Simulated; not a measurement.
# LaGe2Pd2 (I4/mmm): a series of runs

One crystal, LaGe2Pd2, is run at these levels: r2SCAN; tasks: relaxation of cell and atoms.

Everything below comes from runs of the program. Logs are shortened: lines on timing, memory, paths and dates and some standing lists are left out, and cuts for length are marked.

## 1. The structure

Symmetry: I4/mmm, No. 139, tetragonal system. Conventional cell: a = 4.390 Å, b = 4.390 Å, c = 10.104 Å, α = 90.00°, β = 90.00°, γ = 90.00°. Around La (site symmetry 4/mmm) lie 8 Pd at 3.35 Å and 10 Ge at 3.35 to 3.80 Å. Pd (site symmetry -4m2) has 4 Ge at 2.54 Å as nearest neighbours. Ge (site symmetry 4mm) has 1 Ge at 2.51 Å and 4 Pd at 2.54 Å as nearest neighbours.

The cell is a database's computed one.

## 2. Relaxation of cell and atoms, r2SCAN

Input file input.yaml:

```yaml
crystal:
  lattice:
    - [-2.1947805188, 2.1947805188, 5.0520389675]
    - [2.1947805188, -2.1947805188, 5.0520389675]
    - [2.1947805188, 2.1947805188, -5.0520389675]
  atoms:
    - { symbol: La, position: [0.0, 0.0, 0.0] }
    - { symbol: Pd, position: [0.75, 0.25, 0.5] }
    - { symbol: Pd, position: [0.25, 0.75, 0.5] }
    - { symbol: Ge, position: [0.37586796, 0.37586796, 0.0] }
    - { symbol: Ge, position: [0.62413204, 0.62413204, 0.0] }
hamiltonian:
  xc: r2scan
  pseudopotentials: { kind: paw }
kpoints:
  mp_grid: { grid: [9, 9, 9] }
scf:
  occupations: { method: fermi_dirac, width: 0.05 }
output:
  forces: true
  stress: true
  eigenvalues: true
  write_density: true
  write_potential: true
  elf: true
  volumetric_format: npy
relax:
  f_tol: 0.01
  max_steps: 40
  cell: { stress_tol: 0.05 }
```

Potentials or basis: built-in PAW.

Started as:

```console
$ dft run input.yaml --threads 2 --pin off --max-ram 5632MiB --backend cpu --events-out ev --progress --plain --runs-dir out
```

The log of the run:

```text
Warning: RAYON_NUM_THREADS=2 ignored (pool sized by the plan → 2); use --threads N
Engine: dft, aarch64-unknown-linux-gnu
Pseudopotentials: kind: paw
Pseudopotential: La, paw, valence charge 11, recommended cutoff 500 eV (meta_gga), La.paw
Pseudopotential: Pd, paw, valence charge 18, recommended cutoff 500 eV (meta_gga), Pd.paw
Pseudopotential: Ge, paw, valence charge 14, recommended cutoff 500 eV (meta_gga), Ge.paw
Functional definition: r2SCAN
  parameter k0 = 0.174
  parameter k1 = 0.065
  parameter a1 = 4.9479
  exchange = r2scan_x(k0 = k0, k1 = k1, a1 = a1)
  correlation = r2scan_c
Crystal: 5 atoms, lattice volume = 97.344 Å³
Basis set: ecut = 500 eV, 2455 PW (Γ), exchange–correlation on 180×180×180 points (64 copies of the dense FFT grid, shifted against one another)
Bands: 45, of which v1, the nominal top of the filled ones, is band 38 counted from 1 (37 counted from 0)
Symmetry: 16 space group operations
Space group: I4/mmm (ITA 139), of the structure as read, at distance tolerance 4.6e-5 Å
k-points: 75 of 729
Non-local potential: La, projectors of the file, l = 0: 3, l = 1: 2, l = 2: 2, l = 3: 3
Non-local potential: Pd, projectors of the file, l = 0: 2, l = 1: 2, l = 2: 2, l = 3: 1
Non-local potential: Ge, projectors of the file, l = 0: 2, l = 1: 2, l = 2: 3, l = 3: 1
PAW form: soft (Blöchl's): semilocal exchange-correlation on the pseudo side does not see the compensation charge
PAW frozen core: La, regenerated for the run's functional (the file was generated under x = pbe(κ = 0.804, μ = 0.2195149727645171), c = pbe(β = 0.06672455060314922))
PAW frozen core: Pd, regenerated for the run's functional (the file was generated under x = pbe(κ = 0.804, μ = 0.2195149727645171), c = pbe(β = 0.06672455060314922))
PAW frozen core: Ge, regenerated for the run's functional (the file was generated under x = pbe(κ = 0.804, μ = 0.2195149727645171), c = pbe(β = 0.06672455060314922))
PAW one-centre angular grid: La, 974 points (default); XC on 160 Gauss nodes
PAW one-centre angular grid: Pd, 590 points (default); XC on 160 Gauss nodes
PAW one-centre angular grid: Ge, 590 points (default); XC on 160 Gauss nodes
Initial density: superposition of atomic densities (neutral atoms: chi_scale 0, normalization atom), corrected by the library's trained network
Initial wavefunctions: pseudopotential atomic-orbital guess
Functional: x = r2scan, c = r2scan; τ floored in thin density (d = 2e-4 eV/Å³)
SCF iter   1: F=—  HF=-28846.409090 eV  |F-HF|=—  |Δ(HF+E_count)|=         —  Δρ=1.42e-2  dr2=3.35e-1  dr2_τ=2.92e-2  ethr=1.77e-3  ⟨swp⟩=6.0  Hψ=11920  notcnv=0  defer=1
preconditioner: auto → Kerker (q_TF=auto, 2.612 Å⁻¹)  [metal: Δε(μ)=0.033 eV  Ē_g=15.243 eV  σ=0.050 eV  W_gap=0.16  n_scr=32 (ndim 8)  ℏωp=28.4 eV  f_vac=0.000  D(μ)=2.11/eV (n_scr^D=10)]
SCF iter   2: F=—  HF=-28846.445482 eV  |F-HF|=—  |Δ(HF+E_count)|=   3.64e-2  Δρ=6.46e-3  dr2=6.23e-2  dr2_τ=4.00e-3  ethr=4.47e-4  ⟨swp⟩=3.3  Hψ=5868  notcnv=0  defer=138
SCF iter   3: F=—  HF=-28846.437252 eV  |F-HF|=—  |Δ(HF+E_count)|=   8.23e-3  Δρ=2.81e-3  dr2=2.06e-2  dr2_τ=4.33e-4  ethr=8.30e-5  ⟨swp⟩=3.8  Hψ=5538  notcnv=0  defer=139
SCF iter   4: F=—  HF=-28846.433988 eV  |F-HF|=—  |Δ(HF+E_count)|=   3.26e-3  Δρ=9.36e-4  dr2=1.03e-3  dr2_τ=5.91e-5  ethr=2.75e-5  ⟨swp⟩=3.3  Hψ=5438  notcnv=0  defer=139
SCF iter   5: F=—  HF=-28846.434041 eV  |F-HF|=—  |Δ(HF+E_count)|=   5.31e-5  Δρ=4.36e-4  dr2=3.15e-4  dr2_τ=1.76e-5  ethr=1.38e-6  ⟨swp⟩=2.2  Hψ=6034  notcnv=0  defer=141
SCF iter   6: F=—  HF=-28846.433951 eV  |F-HF|=—  |Δ(HF+E_count)|=   9.00e-5  Δρ=1.50e-4  dr2=3.50e-5  dr2_τ=9.10e-7  ethr=4.21e-7  ⟨swp⟩=2.0  Hψ=5377  notcnv=0  defer=141
SCF iter   7: F=—  HF=-28846.433966 eV  |F-HF|=—  |Δ(HF+E_count)|=   1.48e-5  Δρ=6.64e-5  dr2=1.21e-5  dr2_τ=4.59e-7  ethr=4.67e-8  ⟨swp⟩=2.0  Hψ=5880  notcnv=0  defer=141
SCF iter   8: F=—  HF=-28846.433964 eV  |F-HF|=—  |Δ(HF+E_count)|=   1.63e-6  Δρ=2.06e-5  dr2=8.67e-7  dr2_τ=5.52e-9  ethr=1.62e-8  ⟨swp⟩=2.0  Hψ=4321  notcnv=0  defer=141
SCF iter   9: F=-28846.433964 eV  HF=-28846.433964 eV  |F-HF|=2.21e-9  |Δ(HF+E_count)|=   1.45e-8  Δρ=2.83e-6  dr2=1.05e-8  dr2_τ=3.38e-10  ethr=1.33e-10  ⟨swp⟩=12.4  Hψ=26863  notcnv=0
SCF 1 converged in 9 iterations: F = -28846.433964 eV  dr2 = 1.05e-8
relax step   1: F+E_penalty+E_count = -28846.43396401 eV  Δ(F+E_penalty+E_count) = +0.000e0 eV  max|allowed force component| = 1.439e-2 eV/Å  Δτ_max = 0.0000 Å  P = +0.016 GPa  Ω = 97.344 Å³  (9 SCF iters, dr2 threshold 1.00e-7 eV, accepted)
[... 12 lines left out ...]
relax step   2: F+E_penalty+E_count = -28846.43409364 eV  Δ(F+E_penalty+E_count) = -1.296e-4 eV  max|allowed force component| = 6.403e-3 eV/Å  Δτ_max = 0.0003 Å  P = +0.008 GPa  Ω = 97.349 Å³  energy of the carried Pulay correction = -3.502e-6 eV  (5 SCF iters, dr2 threshold 7.89e-8 eV, accepted)
[... 10 lines left out ...]
relax step   3: F+E_penalty+E_count = -28846.43410258 eV  Δ(F+E_penalty+E_count) = -8.936e-6 eV  max|allowed force component| = 6.397e-3 eV/Å  Δτ_max = 0.0000 Å  P = +0.008 GPa  Ω = 97.349 Å³  stress off target by 4.48e-2 GPa  SCF on the basis re-selected at this cell (its energy is not comparable with the rows above)  (6 SCF iters)
basis re-selected at this cell: Δ(F+E_penalty+E_count) = -8.936e-6 eV, ΔP = +0.000 GPa vs the last step (what re-selecting the basis moved, of the pressure what is left beyond the Pulay correction that the steps carried, after the strain that the cell walked since its last selection, with what the two solves' SCF thresholds leave and, on support functions, any second-order correction that the steps lacked; it is no measure of the basis error at this ecutwfc). This SCF's stress stands 4.48e-2 GPa from its target on what of the cell is left free (relax.cell.stress_tol is 5.00e-2 GPa) and its largest allowed force component is 6.40e-3 eV/Å (relax.f_tol is 1.00e-2 eV/Å): within both
SCF converged after 6 iterations
Free energy (F): -28846.434103 eV
Harris-Foulkes:  -28846.434103 eV  (|F-HF|=1.46e-11)
Internal energy: -28846.415699 eV  (E = F + TS)
E sigma→0 (E₀):  -28846.424901 eV
Entropy (-TS):   -0.018404 eV (-3.681 meV/atom)
Fermi energy:    14.546379 eV
--- Per-component energies (eV) ---
  E_band       = -667.454763
  E_kinetic    = 1446.967823
  E_local      = -9899.064760  (includes V_loc(G=0)·N_el)
  E_nonlocal   = 1367.840319
  E_hartree    = 4271.259841
  E_xc         = -593.396823
  E_vxc        = -766.038931  (∫ρ·V_xc dr)
  E_paw        = -17050.597714  (= ΣΔE_a)
  E_vpaw       = -1410.689026  (= ΣTr[D̂ρ^β])
  E_aug_tail   = 0.000238  (compensation charges beyond the density's cutoff)
  E_vtau       = 51.009612  (kinetic-family band-sum trace: ∫τ·v_τ [+ j·A + Jᵃ·Aᵃ] dr)
  E_ewald      = -8386.417430
  E_core_change = -3.007192  (= ΣΔE_core)
  E_smearing   = -0.018404  (= −TS)
  E_closure    = 0.000000  (closes the sum)
  Σ components = -28846.434103   (vs F -28846.434103, Δ=0.00e0)
--- Forces (eV/Å), atoms counted from 1 ---
  atom   1  La    -0.00000000    -0.00000000     0.00000000
  atom   2  Pd     0.00000000     0.00000000     0.00000000
  atom   3  Pd    -0.00000000    -0.00000000    -0.00000000
  atom   4  Ge     0.00000000    -0.00000000    -0.00639682
  atom   5  Ge    -0.00000000     0.00000000     0.00639682
  max |Σ_I F_I| component: 2.78e-17 eV/Å
--- Stress (GPa, compression-positive) ---
       -0.010241      -0.000000       0.000000
       -0.000000      -0.010241       0.000000
        0.000000       0.000000       0.044823
  P = ⅓ Tr σ = 0.0081 GPa (0.081 kbar)
--- Band table (eV; the first three rows and the last of 75) ---
  k-point 0: bands = ["-72.4949", "-72.4874", "-37.4250", "-37.4250", "-37.4151", "-37.4031", "-37.3670", "-37.3670", "-19.1961", "-10.4571", "-10.3780", "-10.3780", "-10.3078", "-10.3001", "-10.2989", "-10.2985", "-10.2985", "-10.2833", "-10.2562", "-2.5317", "-2.4249", "-2.4249", "3.4171", "6.3613", "8.7234", "10.0395", "10.0395", "10.2141", "11.4648", "11.4648", "11.7906", "11.9093", "12.2491", "12.4839", "13.0777", "13.2781", "13.2781", "14.4139", "15.7038", "15.7038", "16.7406", "16.9979", "17.0950", "17.1386", "17.1386"]
[... 3 lines left out ...]
--- Relaxed structure (2 steps of the walk, 2 accepted, 1 SCFs on fresh bases) ---
  F+E_penalty+E_count = -28846.43410258 eV   max|allowed force component| = 6.397e-3 eV/Å   (the final SCF, on the basis selected at the relaxed cell)
  cell:  # Å, volume = 97.3486 Å³
    - [-2.1931338957406, 2.1931338957406, 5.059868508725798]
    - [2.1931338957406, -2.1931338957406, 5.059868508725798]
    - [2.1931338957406, 2.1931338957406, -5.059868508725798]
  atoms:
    - { symbol: La, position: [2.1460685071121428e-21, 2.1460685071121477e-21, 2.440559596708864e-35] }
    - { symbol: Pd, position: [0.75, 0.25, 0.49999999999999994] }
    - { symbol: Pd, position: [0.25, 0.75, 0.49999999999999994] }
    - { symbol: Ge, position: [0.37589966801818125, 0.37589966801818125, 9.119916822433546e-36] }
    - { symbol: Ge, position: [0.6241003319818189, 0.6241003319818189, 1.8583209495814275e-35] }
```

Wall time 64 s (2 threads of Arm Neoverse V2, shared host); peak memory 1 GiB.

What came out:

* Free energy: -28846.4341 eV
* Energy gained by relaxing: 0.0 meV/atom
* Ionic steps: 3
* Pressure after relaxing: 0.0 GPa
* Largest force after relaxing: 0.006 eV/Å
* Band gap on the k mesh: none (metal or under the smearing width)

Forces on the atoms (eV/Å):
```
La   0.000  0.000  0.000
Pd   0.000  0.000  0.000
Pd   0.000  0.000  0.000
Ge   0.000  0.000 -0.006
Ge   0.000  0.000  0.006
```

Step by step:
| step | energy change (eV) | largest force (eV/Å) | volume (Å³) |
| --- | --- | --- | --- |
| 1 | 0.0000 | 0.0144 | 97.34 |
| 2 | -0.0001 | 0.0064 | 97.35 |
| 3 | -0.0001 | 0.0064 | 97.35 |

Final structure:
```cif
data_structure
_symmetry_space_group_name_H-M 'P 1'
_symmetry_Int_Tables_number 1
_cell_length_a 5.9348
_cell_length_b 5.9348
_cell_length_c 5.9348
_cell_angle_alpha 136.626
_cell_angle_beta 136.626
_cell_angle_gamma 63.014
_cell_volume 97.35
loop_
_atom_site_label
_atom_site_type_symbol
_atom_site_fract_x
_atom_site_fract_y
_atom_site_fract_z
_atom_site_occupancy
La1 La 0.00000 0.00000 0.00000 1
Pd1 Pd 0.75000 0.25000 0.50000 1
Pd2 Pd 0.25000 0.75000 0.50000 1
Ge1 Ge 0.37590 0.37590 0.00000 1
Ge2 Ge 0.62410 0.62410 0.00000 1
```

Caveat: the magnetic or orbital state may not be the lowest; the plane-wave basis is chosen anew once the cell has moved, so the energies of steps on either side of that aren't comparable; the PAW data sets come from PBE, with cores solved anew for the run's functional, which leaves a small shift of forces and pressure. The run has no spin-orbit coupling, so splittings on La are missing.

## 3. Relaxation of cell and atoms, r2SCAN, target pressure 2 GPa, at which the enthalpy is minimised

Changes to input.yaml since step 2:

```diff
@@ -22,6 +22,2 @@
   eigenvalues: true
-  write_density: true
-  write_potential: true
-  elf: true
-  volumetric_format: npy
 relax:
@@ -29,2 +25,2 @@
   max_steps: 40
-  cell: { stress_tol: 0.05 }
+  cell: { stress_tol: 0.05, p_target: 2.0 }
```

Potentials or basis: built-in PAW.

Started as:

```console
$ dft run input.yaml --threads 2 --pin off --max-ram 5632MiB --backend cpu --events-out ev --progress --plain --runs-dir out
```

Run time: 96 s. Hardware: 2 threads of Arm Neoverse V2, shared host; peak memory 1 GiB.

It converged, with:

```yaml
Free_energy: -28846.4243 eV
Relaxed_volume: 19.15 Å³/atom
Relaxed_cell: a = 5.907 Å, b = 5.907 Å, c = 5.907 Å, α = 136.69°, β = 136.69°, γ = 62.91°
Space_group_after_relaxing_to_0.05_Å: I4/mmm (No. 139)
Energy_change_on_relaxing_the_enthalpy_is_what_falls: +1.9 meV/atom
Ionic_steps: 5
Pressure_after_relaxing: 2.0 GPa
Band_gap_on_the_k_mesh: none (metal or under the smearing width)
```

Step by step:
```csv
step,energy change (eV),largest force (eV/Å),volume (Å³)
1,0.0000,0.0144,97.34
2,0.0213,0.0416,94.90
3,0.0083,0.0106,95.76
4,0.0084,0.0015,95.74
5,0.0096,0.0015,95.74
```

Final structure:
```yaml
crystal:
  lattice:
    - [-2.17951, 2.17951, 5.03885]
    - [2.17951, -2.17951, 5.03885]
    - [2.17951, 2.17951, -5.03885]
  atoms:
    - { symbol: La, position: [0.00000, 0.00000, 0.00000] }
    - { symbol: Pd, position: [0.75000, 0.25000, 0.50000] }
    - { symbol: Pd, position: [0.25000, 0.75000, 0.50000] }
    - { symbol: Ge, position: [0.37647, 0.37647, 0.00000] }
    - { symbol: Ge, position: [0.62353, 0.62353, 0.00000] }
```

Levels at points of the mesh, in eV from the Fermi level:
```
           k point  band 34  band 35  band 36  band 37  band 38  band 39  band 40  band 41
(0.00, 0.00, 0.00)    -2.10    -1.47    -1.28    -1.28    -0.16     1.17     1.17     2.26
```

Caveat: the magnetic or orbital state may not be the lowest; the plane-wave basis is chosen anew once the cell has moved, so the energies of steps on either side of that aren't comparable; the PAW data sets come from PBE, with cores solved anew for the run's functional, which leaves a small shift of forces and pressure. Spin-orbit coupling is left out, which matters for the levels of La.

## 4. Relaxation of cell and atoms, r2SCAN, target pressure 5 GPa, at which the enthalpy is minimised

Changes to input.yaml since step 3:

```diff
@@ -25,2 +25,2 @@
   max_steps: 40
-  cell: { stress_tol: 0.05, p_target: 2.0 }
+  cell: { stress_tol: 0.05, p_target: 5.0 }
```

Started as:

```console
$ dft run input.yaml --threads 2 --pin off --max-ram 5632MiB --backend cpu --events-out ev --progress --plain --runs-dir out
```

Wall time 1.9 min (2 threads of Arm Neoverse V2, shared host); peak memory 1 GiB.

It converged, with:

```yaml
Free_energy: -28846.3770 eV
Relaxed_volume: 18.71 Å³/atom
Relaxed_cell: a = 5.867 Å, b = 5.867 Å, c = 5.867 Å, α = 136.78°, β = 136.78°, γ = 62.77°
Space_group_after_relaxing_to_0.05_Å: I4/mmm (No. 139)
Energy_change_on_relaxing_the_enthalpy_is_what_falls: +11.4 meV/atom
Ionic_steps: 6
Pressure_after_relaxing: 5.0 GPa
Band_gap_on_the_k_mesh: none (metal or under the smearing width)
```

The path:
```csv
step,energy change (eV),largest force (eV/Å),volume (Å³)
1,0.0000,0.0144,97.34
2,0.1477,0.1179,91.29
3,0.0490,0.0322,93.72
4,0.0507,0.0021,93.66
5,0.0541,0.0004,93.54
6,0.0569,0.0004,93.54
```

Final structure:
```yaml
crystal:
  lattice:
    - [-2.16078, 2.16078, 5.00881]
    - [2.16078, -2.16078, 5.00881]
    - [2.16078, 2.16078, -5.00881]
  atoms:
    - { symbol: La, position: [0.00000, 0.00000, 0.00000] }
    - { symbol: Pd, position: [0.75000, 0.25000, 0.50000] }
    - { symbol: Pd, position: [0.25000, 0.75000, 0.50000] }
    - { symbol: Ge, position: [0.37725, 0.37725, 0.00000] }
    - { symbol: Ge, position: [0.62275, 0.62275, 0.00000] }
```

Levels at points of the mesh, in eV from the Fermi level:
| k point | band 33 | band 34 | band 35 | band 36 | band 37 | band 38 | band 39 | band 40 | band 41 | band 42 |
| --- | --- | --- | --- | --- | --- | --- | --- | --- | --- | --- |
| (0.00, 0.00, 0.00) | -2.35 | -2.16 | -1.47 | -1.31 | -1.31 | -0.21 | 1.18 | 1.18 | 2.36 | 2.63 |

Caveat: the magnetic or orbital state may not be the lowest; the plane-wave basis is chosen anew once the cell has moved, so the energies of steps on either side of that aren't comparable; the PAW data sets come from PBE, with cores solved anew for the run's functional, which leaves a small shift of forces and pressure.

## 5. Relaxation of cell and atoms, r2SCAN, target pressure 10 GPa, at which the enthalpy is minimised

Changes to input.yaml since step 4:

```diff
@@ -25,2 +25,2 @@
   max_steps: 40
-  cell: { stress_tol: 0.05, p_target: 5.0 }
+  cell: { stress_tol: 0.05, p_target: 10.0 }
```

Started as:

```console
$ dft run input.yaml --threads 2 --pin off --max-ram 5632MiB --backend cpu --events-out ev --progress --plain --runs-dir out
```

Run time: 1.9 min. Hardware: 2 threads of Arm Neoverse V2, shared host; peak memory 1 GiB.

Results (log left out):

```yaml
Free_energy: -28846.2334 eV
Relaxed_volume: 18.09 Å³/atom
Relaxed_cell: a = 5.810 Å, b = 5.810 Å, c = 5.810 Å, α = 136.90°, β = 136.90°, γ = 62.59°
Space_group_after_relaxing_to_0.05_Å: I4/mmm (No. 139)
Energy_change_on_relaxing_the_enthalpy_is_what_falls: +40.1 meV/atom
Ionic_steps: 6
Pressure_after_relaxing: 10.0 GPa
Band_gap_on_the_k_mesh: none (metal or under the smearing width)
```

The path:
```
step  energy change (eV)  largest force (eV/Å)  volume (Å³)
   1              0.0000                0.0144        97.34
   2              0.6524                0.2681        85.49
   3              0.1578                0.0611        91.09
   4              0.1913                0.0449        90.51
   5              0.1957                0.0011        90.43
   6              0.2006                0.0012        90.43
```

Final structure:
```yaml
crystal:
  lattice:
    - [-2.13404, 2.13404, 4.96445]
    - [2.13404, -2.13404, 4.96445]
    - [2.13404, 2.13404, -4.96445]
  atoms:
    - { symbol: La, position: [0.00000, 0.00000, 0.00000] }
    - { symbol: Pd, position: [0.75000, 0.25000, 0.50000] }
    - { symbol: Pd, position: [0.25000, 0.75000, 0.50000] }
    - { symbol: Ge, position: [0.37830, 0.37830, 0.00000] }
    - { symbol: Ge, position: [0.62170, 0.62170, 0.00000] }
```

Levels at points of the mesh, in eV from the Fermi level:
```csv
k point,band 34,band 35,band 36,band 37,band 38,band 39,band 40,band 41
"(0.00, 0.00, 0.00)",-2.24,-1.48,-1.35,-1.35,-0.29,1.20,1.20,2.50
```

Caveat: the magnetic or orbital state may not be the lowest; the plane-wave basis is chosen anew once the cell has moved, so the energies of steps on either side of that aren't comparable; the PAW data sets come from PBE, with cores solved anew for the run's functional, which leaves a small shift of forces and pressure. Spin-orbit coupling is left out, which matters for the levels of La.

## 6. Summary

```csv
cell,target pressure (GPa),gap on the mesh (eV),pressure (GPa)
relaxed,0,none,0.0
relaxed to 2 GPa,2,none,2.0
relaxed to 5 GPa,5,none,5.0
relaxed to 10 GPa,10,none,10.0
```

Alike in all rows: task relaxation of cell and atoms; level r2SCAN; potentials or basis built-in PAW; no spin polarisation; k mesh 9 × 9 × 9; cutoff (eV) 500; smearing fermi-dirac 0.05 eV.

Caveats: the magnetic or orbital state may not be the lowest; the plane-wave basis is chosen anew once the cell has moved, so the energies of steps on either side of that aren't comparable; the PAW data sets come from PBE, with cores solved anew for the run's functional, which leaves a small shift of forces and pressure.

Total energies depend on the potentials used, so only differences within one code and one set of settings carry meaning.
